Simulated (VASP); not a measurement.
Write the native input for VASP 6.6.1 that does the following.

* Task: relaxation of cell and atoms
* Functional: RPBE
* Dispersion: D3
* Potentials or basis: VASP PAW PBE potentials, release 64 (Mg, O)
* Cutoff: 600 eV
* k mesh: 6 × 6 × 6
* Occupations: fermi-dirac, width 0.05 eV
* Spin: no spin polarisation
* Further INCAR settings: ALGO = Normal; EDIFF = 1e-07; IBRION = 2; EDIFFG = -0.01; NSW = 60; ISIF = 3

The structure of MgO2 lies in POSCAR:

```
MgO2
1.0
    4.8286124700      0.0000000000      0.0000000000
    0.0000000000      4.8286124700      0.0000000000
    0.0000000000      0.0000000000      4.8286124700
Mg O
4 8
Direct
    0.0000000000      0.0000000000      0.0000000000
    0.5000000000      0.0000000000      0.5000000000
    0.5000000000      0.5000000000      0.0000000000
    0.0000000000      0.5000000000      0.5000000000
    0.5894244400      0.9105755600      0.0894244400
    0.9105755600      0.0894244400      0.5894244400
    0.0894244400      0.5894244400      0.9105755600
    0.4105755600      0.4105755600      0.4105755600
    0.5894244400      0.5894244400      0.5894244400
    0.9105755600      0.4105755600      0.0894244400
    0.0894244400      0.9105755600      0.4105755600
    0.4105755600      0.0894244400      0.9105755600
```

The cell is a database's computed one.

The input as run:

INCAR

```
PREC = Accurate
ENCUT = 600
EDIFF = 1E-7
ISMEAR = -1
SIGMA = 0.05
LREAL = F
LASPH = T
NELM = 100
ALGO = Normal
ISIF = 3
LWAVE = F
LCHARG = F
GGA = RP
IVDW = 11
IBRION = 2
NSW = 60
EDIFFG = -0.01
```

KPOINTS

```
regular mesh
0
Gamma
  6 6 6
```

Potentials or basis: VASP PAW PBE potentials, release 64 (Mg, O).

Run with:

```bash
$ cat potpaw_PBE.64/Mg/POTCAR potpaw_PBE.64/O/POTCAR > POTCAR
$ mpirun -np 1 vasp_std > vasp.out
```

Results of the run:

| Item | Value |
| --- | --- |
| Relaxed volume | 9.82 Å³/atom |
| Relaxed cell | a = 4.903 Å, b = 4.903 Å, c = 4.903 Å, α = 90.00°, β = 90.00°, γ = 90.00° |
| Space group after relaxing (to 0.05 Å) | Pa-3 (No. 205) |
| Energy gained by relaxing | 8.9 meV/atom |
| Ionic steps | 5 |
| Pressure after relaxing | 0.0 GPa |
| Band gap on the k mesh | 3.82 eV, indirect (least direct gap 3.93 eV) |
| Dispersion energy per atom | -0.253 eV |

Caveat: the PAW data sets were made with another functional, which shifts forces and pressure a little.

It took 5.5 min on 1 thread of Intel(R) Xeon(R) Platinum 8375C CPU @ 2.90GHz (Ice Lake), with other jobs on the host, peak memory 0.3 GiB.
